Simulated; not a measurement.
One atom moved over a plane in TiSi

Theory: DFT PBEsol, scalar-relativistic, plane waves, PAW. Cutoff 420 eV, Γ-centred 18×18×12 k-points, Gaussian smearing of 0.15 eV. No spin polarisation. Energies are free energies at this smearing, counted from the undisturbed cell; pressure is positive in compression.

Zero of the scan (as given, not relaxed at this level; it stands at -4.3 GPa, and it needn't be the usual structure):

```
Ti Si
1.0
     1.81618   -2.11762    0.00000
     1.81618    2.11762    0.00000
     0.00000    0.00000    3.80393
Ti Si
1 1
Cartesian
  1.8162 0.0000 0.0000
  0.0000 0.0000 1.9020
```

Atom 2 (Si) is moved by p along (0.000, 1.000, 0.000) and q along (0.000, 0.000, 1.000) (Å), all else fixed. Points are written (p, q).

Energy above the undisturbed cell in eV/cell (a dash: not computed):

```
 p \ q  -0.600  -0.300  0.000  0.300  0.600
-0.600    2.77    0.89      ?   0.89   2.77
-0.300    1.83    0.46      ?   0.46   1.83
 0.000    1.59    0.36   0.00   0.36   1.59
 0.300    1.83    0.46      ?   0.46   1.83
 0.600    2.77    0.89      ?   0.89   2.77
```

Fill in the withheld energies.

(-0.600, 0.000): 0.34; (-0.300, 0.000): 0.05; (0.300, 0.000): 0.05; (0.600, 0.000): 0.34.

Time and hardware: 9 of the runs behind this (PBEsol single point; inputs of 2 atoms) took 7.9 to 74 s of wall time each (median 61 s), on one thread of Intel Xeon 6975P-C (Granite Rapids) or Intel Xeon at 2.5 GHz (Skylake/Cascade Lake). The hosts were shared, and the program was a development build.
